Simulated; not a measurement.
**ZnIn2O4: the cell at several levels of theory**

How does the equilibrium cell of ZnIn2O4 (database structure) depend on the functional? It is relaxed with PBE, r2SCAN and PBEsol.

Program: an electronic-structure code. PAW datasets, plane waves, zero pressure. Spin-unpolarised throughout; all numbers are computed.

### Step 1. The system as given

The symmetry is Fd-3m (No. 227, cubic); a = 9.055 Å in the conventional setting, 13.26 Å³ an atom. Zn has 4 O at 2.06 Å; In has 6 O at 2.21 Å; O has 1 Zn at 2.06 Å and 3 In at 2.21 Å.

As a file:

```cif
data_structure
_symmetry_space_group_name_H-M 'Fd-3m:1'
_symmetry_Int_Tables_number 227
_cell_length_a 9.0552
_cell_length_b 9.0552
_cell_length_c 9.0552
_cell_angle_alpha 90.000
_cell_angle_beta 90.000
_cell_angle_gamma 90.000
_cell_volume 742.49
loop_
_atom_site_label
_atom_site_type_symbol
_atom_site_symmetry_multiplicity
_atom_site_Wyckoff_symbol
_atom_site_fract_x
_atom_site_fract_y
_atom_site_fract_z
_atom_site_occupancy
Zn1 Zn 8 b 0.25000 0.75000 0.25000 1
In1 In 16 c 0.87500 0.87500 0.12500 1
O1 O 32 e 0.38111 0.88111 0.38111 1
```

### Step 2. PBE: cell and atoms

File input.yaml:

```yaml
crystal:
  lattice:
    - [0.0, 4.52758, 4.52758]
    - [4.52758, 0.0, 4.52758]
    - [4.52758, 4.52758, 0.0]
  atoms:
    - { symbol: Zn, position: [0.25, 0.25, 0.25] }
    - { symbol: Zn, position: [0.0, 0.0, 0.0] }
    - { symbol: In, position: [0.625, 0.625, 0.125] }
    - { symbol: In, position: [0.625, 0.125, 0.625] }
    - { symbol: In, position: [0.125, 0.625, 0.625] }
    - { symbol: In, position: [0.625, 0.625, 0.625] }
    - { symbol: O, position: [0.381105, 0.381105, 0.381105] }
    - { symbol: O, position: [0.856685, 0.381105, 0.381105] }
    - { symbol: O, position: [0.381105, 0.856685, 0.381105] }
    - { symbol: O, position: [0.381105, 0.381105, 0.856685] }
    - { symbol: O, position: [0.868895, 0.868895, 0.393315] }
    - { symbol: O, position: [0.868895, 0.393315, 0.868895] }
    - { symbol: O, position: [0.868895, 0.868895, 0.868895] }
    - { symbol: O, position: [0.393315, 0.868895, 0.868895] }
kpoints:
  mp_grid: { grid: [4, 4, 4] }
hamiltonian:
  xc: pbe
scf:
  occupations: { method: fermi_dirac, width: 0.02 }
relax:
  f_tol: 0.005
  cell: {}
```

Log, shortened:

```text
[...]
Pseudopotentials: kind: paw
Pseudopotential: Zn, paw, valence charge 12, recommended cutoff 420 eV (normal), Zn.paw
Pseudopotential: In, paw, valence charge 13, recommended cutoff 420 eV (normal), In.paw
Pseudopotential: O, paw, valence charge 6, recommended cutoff 420 eV (normal), O.paw
Functional definition: PBE
[...]
Crystal: 14 atoms, lattice volume = 185.622 Å³
Basis set: ecut = 420 eV, 3695 PW (Γ), exchange–correlation on 90×90×90 points (8 copies of the dense FFT grid, shifted against one another)
Bands: 76, of which v1, the nominal top of the filled ones, is band 62 counted from 1 (61 counted from 0)
Symmetry: 48 space group operations
Space group: Fd-3m (ITA 227), of the structure as read, at distance tolerance 5.7e-5 Å
k-points: 8 of 64
[...]
SCF iter   1: F=—  HF=-33570.009348 eV  |F-HF|=—  |Δ(HF+E_count)|=         —  Δρ=1.36e-3  dr2=2.47e-3  ethr=1.77e-3  ⟨swp⟩=5.9  Hψ=2494  notcnv=0  defer=3
[...]
relax step   1: F+E_penalty+E_count = -33570.01133619 eV  Δ(F+E_penalty+E_count) = +0.000e0 eV  max|allowed force component| = 1.138e-2 eV/Å  Δτ_max = 0.0000 Å  P = -0.550 GPa  Ω = 185.622 Å³  (6 SCF iters, dr2 threshold 1.00e-7 eV, accepted)
[...]
--- Relaxed structure (3 steps of the walk, 3 accepted, 1 SCFs on fresh bases) ---
  F+E_penalty+E_count = -33570.01066610 eV   max|allowed force component| = 1.846e-3 eV/Å   (the final SCF, on the basis selected at the relaxed cell)
  cell:  # Å, volume = 184.9571 Å³
    - [1.7833802115134566e-34, 4.522171577314886, 4.522171577314886]
    - [4.522171577314886, 2.292917414803015e-34, 4.522171577314886]
    - [4.522171577314886, 4.522171577314886, 1.7833802115134566e-34]
  atoms:
    - { symbol: Zn, position: [0.25, 0.25, 0.25] }
    - { symbol: Zn, position: [-2.9933269331671307e-21, 4.2761813330959975e-22, 1.2828543999287917e-21] }
    - { symbol: In, position: [0.6250000000000001, 0.6250000000000001, 0.125] }
    - { symbol: In, position: [0.6250000000000001, 0.125, 0.6250000000000002] }
    - { symbol: In, position: [0.125, 0.6250000000000001, 0.6250000000000002] }
    - { symbol: In, position: [0.6250000000000001, 0.6250000000000001, 0.6250000000000001] }
    - { symbol: O, position: [0.3811213921807605, 0.3811213921807605, 0.3811213921807605] }
    - { symbol: O, position: [0.8566358234577189, 0.3811213921807605, 0.38112139218076047] }
    - { symbol: O, position: [0.3811213921807605, 0.8566358234577189, 0.38112139218076047] }
    - { symbol: O, position: [0.3811213921807605, 0.3811213921807605, 0.8566358234577189] }
    - { symbol: O, position: [0.8688786078192398, 0.8688786078192398, 0.3933641765422812] }
    - { symbol: O, position: [0.8688786078192398, 0.3933641765422812, 0.8688786078192398] }
    - { symbol: O, position: [0.8688786078192398, 0.8688786078192398, 0.8688786078192398] }
    - { symbol: O, position: [0.3933641765422812, 0.8688786078192398, 0.8688786078192398] }
```

Run time: 11 s. Hardware: 1 × NVIDIA H100 80GB HBM3 with 2 threads of AMD EPYC 7R13 (Zen 3), shared host; peak host memory 1.2 GiB.

Ionic steps:

```
step  energy change (meV/atom)  largest force (eV/Å)  pressure (GPa)  volume (Å³/atom)
   1                       0.0                0.0114           -0.55            13.259
   2                      -0.3                0.0081            0.00            13.212
   3                      -0.3                0.0020           -0.01            13.211
   4                       0.0                0.0018           -0.03            13.211
```

Step 4 solves the same cell on a plane-wave basis chosen anew, so the energy can jump there without a move.

The table lists every geometry solved, with passes on a fresh basis, whose energies don't compare exactly with the rows above.

```
                       before   after   change
                a (Å)   9.055   9.044  -0.12 %
     volume (Å³/atom)  13.259  13.211  -0.36 %
shortest distance (Å)   2.056   2.054  -0.11 %
          space group   Fd-3m   Fd-3m     same
```

### Step 3. Relaxation with r2SCAN

Start: the result of step 2.

File input.yaml:

```yaml
crystal:
  lattice:
    - [0.0, 4.5221715773, 4.5221715773]
    - [4.5221715773, 0.0, 4.5221715773]
    - [4.5221715773, 4.5221715773, 0.0]
  atoms:
    - { symbol: Zn, position: [0.25, 0.25, 0.25] }
    - { symbol: Zn, position: [0.0, 0.0, 0.0] }
    - { symbol: In, position: [0.625, 0.625, 0.125] }
    - { symbol: In, position: [0.625, 0.125, 0.625] }
    - { symbol: In, position: [0.125, 0.625, 0.625] }
    - { symbol: In, position: [0.625, 0.625, 0.625] }
    - { symbol: O, position: [0.3811213922, 0.3811213922, 0.3811213922] }
    - { symbol: O, position: [0.8566358235, 0.3811213922, 0.3811213922] }
    - { symbol: O, position: [0.3811213922, 0.8566358235, 0.3811213922] }
    - { symbol: O, position: [0.3811213922, 0.3811213922, 0.8566358235] }
    - { symbol: O, position: [0.8688786078, 0.8688786078, 0.3933641765] }
    - { symbol: O, position: [0.8688786078, 0.3933641765, 0.8688786078] }
    - { symbol: O, position: [0.8688786078, 0.8688786078, 0.8688786078] }
    - { symbol: O, position: [0.3933641765, 0.8688786078, 0.8688786078] }
kpoints:
  mp_grid: { grid: [4, 4, 4] }
hamiltonian:
  xc: r2scan
scf:
  occupations: { method: fermi_dirac, width: 0.02 }
relax:
  f_tol: 0.005
  cell: {}
output:
  write_density: true
  write_potential: true
  elf: true
  volumetric_format: npy
```

Log:

```text
Engine: dft, x86_64-unknown-linux-gnu
Pseudopotentials: kind: paw
Pseudopotential: Zn, paw, valence charge 12, recommended cutoff 500 eV (meta_gga), Zn.paw
Pseudopotential: In, paw, valence charge 13, recommended cutoff 500 eV (meta_gga), In.paw
Pseudopotential: O, paw, valence charge 6, recommended cutoff 500 eV (meta_gga), O.paw
Functional definition: r2SCAN
  parameter k0 = 0.174
  parameter k1 = 0.065
  parameter a1 = 4.9479
  exchange = r2scan_x(k0 = k0, k1 = k1, a1 = a1)
  correlation = r2scan_c
Crystal: 14 atoms, lattice volume = 184.957 Å³
Basis set: ecut = 500 eV, 4645 PW (Γ), exchange–correlation on 192×192×192 points (64 copies of the dense FFT grid, shifted against one another)
Bands: 76, of which v1, the nominal top of the filled ones, is band 62 counted from 1 (61 counted from 0)
Symmetry: 48 space group operations
Space group: Fd-3m (ITA 227), of the structure as read, at distance tolerance 5.7e-5 Å
k-points: 8 of 64
Non-local potential: Zn, projectors of the file, l = 0: 2, l = 1: 2, l = 2: 3, l = 3: 1
Non-local potential: In, projectors of the file, l = 0: 2, l = 1: 2, l = 2: 2, l = 3: 2
Non-local potential: O, projectors of the file, l = 0: 2, l = 1: 2, l = 2: 1
PAW form: soft (Blöchl's): semilocal exchange-correlation on the pseudo side does not see the compensation charge
PAW frozen core: Zn, regenerated for the run's functional (the file was generated under x = pbe(κ = 0.804, μ = 0.2195149727645171), c = pbe(β = 0.06672455060314922))
PAW frozen core: In, regenerated for the run's functional (the file was generated under x = pbe(κ = 0.804, μ = 0.2195149727645171), c = pbe(β = 0.06672455060314922))
PAW frozen core: O, regenerated for the run's functional (the file was generated under x = pbe(κ = 0.804, μ = 0.2195149727645171), c = pbe(β = 0.06672455060314922))
PAW one-centre angular grid: Zn, 590 points (default); XC on 261 of its mesh's 2673 points in the sphere
PAW one-centre angular grid: In, 590 points (default); XC on 289 of its mesh's 2783 points in the sphere
PAW one-centre angular grid: O, 302 points (default); XC on 160 Gauss nodes
Initial density: superposition of atomic densities (neutral atoms: chi_scale 0, normalization atom), corrected by the library's trained network
Initial wavefunctions: pseudopotential atomic-orbital guess
Functional: x = r2scan, c = r2scan; τ floored in thin density (d = 2e-4 eV/Å³)
SCF iter   1: F=—  HF=-33650.772084 eV  |F-HF|=—  |Δ(HF+E_count)|=         —  Δρ=1.40e-2  dr2=2.14e-1  dr2_τ=3.79e-1  ethr=1.77e-3  ⟨swp⟩=6.0  Hψ=2406  notcnv=0  defer=3
preconditioner: auto → Resta (q_TF=auto, 2.552 Å⁻¹)  ε∞=4.6  [insulator: Δε(μ)=1.780 eV  Ē_g=16.049 eV  σ=0.020 eV  W_gap=1.00  n_scr=58 (ndim 8)  ℏωp=30.4 eV  f_vac=0.044  D(μ)=0.00/eV (n_scr^D=0)  ε∞_Penn≈4.6]
SCF iter   2: F=—  HF=-33650.935000 eV  |F-HF|=—  |Δ(HF+E_count)|=   1.63e-1  Δρ=5.86e-3  dr2=4.13e-2  dr2_τ=2.50e-3  ethr=1.73e-4  ⟨swp⟩=2.6  Hψ=1108  notcnv=0  defer=55
SCF iter   3: F=—  HF=-33650.930955 eV  |F-HF|=—  |Δ(HF+E_count)|=   4.04e-3  Δρ=3.59e-3  dr2=1.18e-2  dr2_τ=7.14e-4  ethr=3.33e-5  ⟨swp⟩=2.0  Hψ=881  notcnv=0  defer=55
SCF iter   4: F=—  HF=-33650.928770 eV  |F-HF|=—  |Δ(HF+E_count)|=   2.18e-3  Δρ=5.75e-4  dr2=4.27e-4  dr2_τ=8.39e-5  ethr=9.51e-6  ⟨swp⟩=2.0  Hψ=877  notcnv=0  defer=55
SCF iter   5: F=—  HF=-33650.928577 eV  |F-HF|=—  |Δ(HF+E_count)|=   1.93e-4  Δρ=2.00e-4  dr2=4.38e-5  dr2_τ=6.13e-6  ethr=3.44e-7  ⟨swp⟩=2.6  Hψ=1148  notcnv=0  defer=55
SCF iter   6: F=—  HF=-33650.929084 eV  |F-HF|=—  |Δ(HF+E_count)|=   5.06e-4  Δρ=4.17e-5  dr2=3.74e-6  dr2_τ=2.38e-7  ethr=3.53e-8  ⟨swp⟩=2.9  Hψ=1201  notcnv=0  defer=55
SCF iter   7: F=—  HF=-33650.929084 eV  |F-HF|=—  |Δ(HF+E_count)|=   1.81e-7  Δρ=1.45e-5  dr2=3.52e-7  dr2_τ=1.62e-8  ethr=3.02e-9  ⟨swp⟩=2.0  Hψ=1024  notcnv=0  defer=55
SCF iter   8: F=-33650.929084 eV  HF=-33650.929084 eV  |F-HF|=7.86e-10  |Δ(HF+E_count)|=   1.25e-7  Δρ=4.62e-6  dr2=3.18e-8  dr2_τ=1.78e-9  ethr=8.06e-11  ⟨swp⟩=9.4  Hψ=5041  notcnv=0
SCF 1 converged in 8 iterations: F = -33650.929084 eV  dr2 = 3.18e-8
relax step   1: F+E_penalty+E_count = -33650.92908392 eV  Δ(F+E_penalty+E_count) = +0.000e0 eV  max|allowed force component| = 1.046e-1 eV/Å  Δτ_max = 0.0000 Å  P = -6.062 GPa  Ω = 184.957 Å³  (8 SCF iters, dr2 threshold 1.00e-7 eV, accepted)
[... 15 lines left out ...]
relax step   2: F+E_penalty+E_count = -33651.06436190 eV  Δ(F+E_penalty+E_count) = -1.353e-1 eV  max|allowed force component| = 1.174e-1 eV/Å  Δτ_max = 0.0081 Å  P = +0.224 GPa  Ω = 177.991 Å³  energy of the carried Pulay correction = +3.572e-3 eV  (7 SCF iters, dr2 threshold 1.40e-6 eV, accepted)
[... 9 lines left out ...]
relax step   3: F+E_penalty+E_count = -33651.07234174 eV  Δ(F+E_penalty+E_count) = -7.980e-3 eV  max|allowed force component| = 1.625e-2 eV/Å  Δτ_max = 0.0087 Å  P = -0.067 GPa  Ω = 177.890 Å³  energy of the carried Pulay correction = +3.625e-3 eV  (5 SCF iters, dr2 threshold 8.61e-7 eV, accepted)
[... 11 lines left out ...]
relax step   4: F+E_penalty+E_count = -33651.07262750 eV  Δ(F+E_penalty+E_count) = -2.858e-4 eV  max|allowed force component| = 2.935e-4 eV/Å  Δτ_max = 0.0016 Å  P = +0.009 GPa  Ω = 177.736 Å³  energy of the carried Pulay correction = +3.705e-3 eV  (6 SCF iters, dr2 threshold 1.65e-8 eV, accepted)
[... 10 lines left out ...]
relax step   5: F+E_penalty+E_count = -33651.06878862 eV  Δ(F+E_penalty+E_count) = +3.839e-3 eV  max|allowed force component| = 2.885e-4 eV/Å  Δτ_max = 0.0000 Å  P = +0.017 GPa  Ω = 177.736 Å³  stress off target by 1.69e-2 GPa  SCF on the basis re-selected at this cell (its energy is not comparable with the rows above)  (6 SCF iters)
basis re-selected at this cell: Δ(F+E_penalty+E_count) = +3.839e-3 eV, ΔP = +0.008 GPa vs the last step (what re-selecting the basis moved, of the pressure what is left beyond the Pulay correction that the steps carried, after the strain that the cell walked since its last selection, with what the two solves' SCF thresholds leave and, on support functions, any second-order correction that the steps lacked; it is no measure of the basis error at this ecutwfc). This SCF's stress stands 1.69e-2 GPa from its target on what of the cell is left free (relax.cell.stress_tol is 5.00e-2 GPa) and its largest allowed force component is 2.89e-4 eV/Å (relax.f_tol is 5.00e-3 eV/Å): within both
SCF converged after 6 iterations
Free energy (F): -33651.068789 eV
Harris-Foulkes:  -33651.068789 eV  (|F-HF|=1.24e-10)
Internal energy: -33651.068789 eV  (E = F + TS)
E sigma→0 (E₀):  -33651.068789 eV
Fermi energy:    8.648957 eV
--- Per-component energies (eV) ---
  E_band       = -14.505189
  E_kinetic    = 2652.265606
  E_local      = -10158.620749  (includes V_loc(G=0)·N_el)
  E_nonlocal   = 3118.866237
  E_hartree    = 4038.818000
  E_xc         = -1629.505974
  E_vxc        = -1365.398263  (∫ρ·V_xc dr)
  E_paw        = -21756.157793  (= ΣΔE_a)
  E_vpaw       = -2426.732622  (= ΣTr[D̂ρ^β])
  E_aug_tail   = 0.008212  (compensation charges beyond the density's cutoff)
  E_vtau       = 87.470563  (kinetic-family band-sum trace: ∫τ·v_τ [+ j·A + Jᵃ·Aᵃ] dr)
  E_ewald      = -9919.983746
  E_core_change = 3.241419  (= ΣΔE_core)
  E_smearing   = -0.000000  (= −TS)
  E_closure    = -0.000000  (closes the sum)
  Σ components = -33651.068789   (vs F -33651.068789, Δ=0.00e0)
--- Forces (eV/Å), atoms counted from 1 ---
  atom   1  Zn    -0.00000000    -0.00000000    -0.00000000
  atom   2  Zn     0.00000000     0.00000000     0.00000000
  atom   3  In     0.00000000    -0.00000000    -0.00000000
  atom   4  In     0.00000000    -0.00000000     0.00000000
  atom   5  In     0.00000000     0.00000000     0.00000000
  atom   6  In     0.00000000    -0.00000000    -0.00000000
  atom   7  O      0.00028853     0.00028853     0.00028853
  atom   8  O      0.00028853    -0.00028853    -0.00028853
  atom   9  O     -0.00028853     0.00028853    -0.00028853
  atom  10  O     -0.00028853    -0.00028853     0.00028853
  atom  11  O      0.00028853     0.00028853    -0.00028853
  atom  12  O      0.00028853    -0.00028853     0.00028853
  atom  13  O     -0.00028853    -0.00028853    -0.00028853
  atom  14  O     -0.00028853     0.00028853     0.00028853
  max |Σ_I F_I| component: 4.54e-17 eV/Å
--- Stress (GPa, compression-positive) ---
        0.016944      -0.000000      -0.000000
       -0.000000       0.016944      -0.000000
       -0.000000       0.000000       0.016944
  P = ⅓ Tr σ = 0.0169 GPa (0.169 kbar)
--- Band table (eV; the first three rows and the last of 8) ---
  k-point 0: bands = ["-10.9279", "-10.2877", "-10.2877", "-10.2877", "-9.9490", "-9.8002", "-9.8002", "-9.8002", "-5.3541", "-5.1928", "-5.1928", "-4.9457", "-4.9457", "-4.9457", "-4.8574", "-4.8574", "-4.8574", "-4.7069", "-4.7069", "-4.6824", "-4.6824", "-4.6824", "-4.4570", "-4.4570", "-4.4570", "-3.8662", "-3.8662", "-3.8662", "2.2538", "2.4802", "2.7887", "2.7887", "2.7887", "2.8852", "2.8852", "3.2253", "3.2253", "3.2253", "3.3925", "3.3925", "3.3925", "3.6412", "3.6412", "4.5788", "4.5788", "5.5507", "5.5507", "5.5507", "5.8674", "5.8674", "5.8674", "7.1758", "7.1758", "7.1758", "7.3796", "7.3796", "7.3796", "7.5085", "7.5085", "7.5085", "7.6423", "7.6423", "9.5791", "13.2190", "13.9568", "13.9568", "13.9568", "14.8744", "14.8744", "14.8744", "16.5151", "17.8892", "17.8892", "17.8892", "18.6920", "19.5406"]
[... 3 lines left out ...]
--- Relaxed structure (4 steps of the walk, 4 accepted, 1 SCFs on fresh bases) ---
  F+E_penalty+E_count = -33651.06878862 eV   max|allowed force component| = 2.885e-4 eV/Å   (the final SCF, on the basis selected at the relaxed cell)
  cell:  # Å, volume = 177.7360 Å³
    - [2.2292252643918197e-35, 4.4625370742497665, 4.4625370742497665]
    - [4.4625370742497665, 2.292917414803016e-34, 4.4625370742497665]
    - [4.4625370742497665, 4.4625370742497665, 4.776911280839616e-35]
  atoms:
    - { symbol: Zn, position: [0.25, 0.25, 0.25] }
    - { symbol: Zn, position: [-5.137554667925577e-20, 3.425036445284021e-21, -2.397525511698601e-20] }
    - { symbol: In, position: [0.625, 0.625, 0.125] }
    - { symbol: In, position: [0.625, 0.125, 0.625] }
    - { symbol: In, position: [0.125, 0.625, 0.625] }
    - { symbol: In, position: [0.625, 0.625, 0.625] }
    - { symbol: O, position: [0.3809765500304964, 0.3809765500304964, 0.3809765500304964] }
    - { symbol: O, position: [0.857070349908511, 0.3809765500304964, 0.38097655003049646] }
    - { symbol: O, position: [0.3809765500304964, 0.857070349908511, 0.38097655003049646] }
    - { symbol: O, position: [0.3809765500304964, 0.3809765500304964, 0.857070349908511] }
    - { symbol: O, position: [0.8690234499695038, 0.8690234499695038, 0.39292965009148895] }
    - { symbol: O, position: [0.8690234499695038, 0.39292965009148895, 0.8690234499695036] }
    - { symbol: O, position: [0.8690234499695038, 0.8690234499695038, 0.8690234499695038] }
    - { symbol: O, position: [0.39292965009148895, 0.8690234499695038, 0.8690234499695036] }
```

Wall time 17 s (1 × NVIDIA H100 80GB HBM3 with 2 threads of AMD EPYC 7R13 (Zen 3), shared host); peak host memory 1.5 GiB.

Ionic steps:

```
step  energy change (meV/atom)  largest force (eV/Å)  pressure (GPa)  volume (Å³/atom)
   1                       0.0                0.1046           -6.06            13.211
   2                      -9.7                0.1174            0.22            12.714
   3                     -10.2                0.0162           -0.07            12.706
   4                     -10.3                0.0003            0.01            12.695
   5                     -10.0                0.0003            0.02            12.695
```

Step 5 solves the same cell on a plane-wave basis chosen anew, so the energy can jump there without a move.

The table lists every geometry solved, with passes on a fresh basis, whose energies don't compare exactly with the rows above.

|  | before | after | change |
| --- | --- | --- | --- |
| a (Å) | 9.044 | 8.925 | -1.32 % |
| volume (Å³/atom) | 13.211 | 12.695 | -3.90 % |
| shortest distance (Å) | 2.054 | 2.025 | -1.43 % |
| space group | Fd-3m | Fd-3m | same |

Density in a lattice plane of the grid's cell (edges 6.31 and 6.31 Å, at 0.381 of the third edge), which holds O.

Ten even steps from ' ' (0.04 e/Å³) to '@' (7.24 e/Å³):
```
            ..::----..              ..--++==::  
            ..==##%%++::            ..==%%@@++::
..            ::##@@%%==..            ::**@@%%==
..            ..--**##==::              ::==++--
..                ..::::..                ......
                                                
                                                
                                                
                                                
            ....::..                ..::..      
            ..--++++--..          ..::++**==..  
            ..--%%@@##--..          ::**@@@@++..
              ::++%%%%++..          ..--##@@##--
..              ..--==--..            ..::====::
        ....        ......                ......
        ......                                  
          ....                                  
                                                
                                                
              ....                  ......      
```
Columns run along the first of these edges and rows up along the second, over one cell in 24 and 20 even steps from the bottom left corner. Atoms in the plane (fractional): O at (0.38, 0.38), O at (0.86, 0.38), O at (0.38, 0.86), O at (0.87, 0.87).

ELF in the same plane.

Values, 12 rows by 12 columns:
```
0.61 0.07 0.27 0.80 0.69 0.78 0.58 0.06 0.29 0.81 0.61 0.77
0.81 0.22 0.09 0.65 0.71 0.49 0.81 0.24 0.09 0.63 0.74 0.61
0.77 0.28 0.09 0.13 0.66 0.79 0.78 0.33 0.09 0.11 0.63 0.81
0.39 0.13 0.08 0.09 0.12 0.31 0.37 0.17 0.09 0.09 0.09 0.29
0.03 0.03 0.13 0.31 0.27 0.11 0.09 0.08 0.17 0.33 0.24 0.06
0.08 0.03 0.34 0.77 0.81 0.61 0.13 0.09 0.37 0.78 0.81 0.58
0.50 0.07 0.21 0.79 0.60 0.66 0.61 0.11 0.31 0.79 0.49 0.78
0.74 0.12 0.12 0.36 0.79 0.60 0.81 0.27 0.12 0.66 0.71 0.69
0.68 0.13 0.13 0.13 0.36 0.79 0.77 0.31 0.09 0.13 0.65 0.80
0.30 0.10 0.14 0.13 0.12 0.21 0.34 0.13 0.08 0.09 0.09 0.27
0.03 0.05 0.10 0.13 0.12 0.07 0.03 0.03 0.13 0.28 0.22 0.07
0.10 0.03 0.30 0.68 0.74 0.50 0.08 0.03 0.39 0.77 0.81 0.61
```
Columns run along the first of these edges and rows up along the second, over one cell in 12 and 12 even steps from the bottom left corner. Atoms in the plane (fractional): O at (0.38, 0.38), O at (0.86, 0.38), O at (0.38, 0.86), O at (0.87, 0.87).

Both are smooth fields of the valence electrons: close to the nuclei they are not physical.

Outside the cores ELF peaks at 0.83 in the shell around O, 0.6 Å from O.

(Continued in part 2 of 2.)
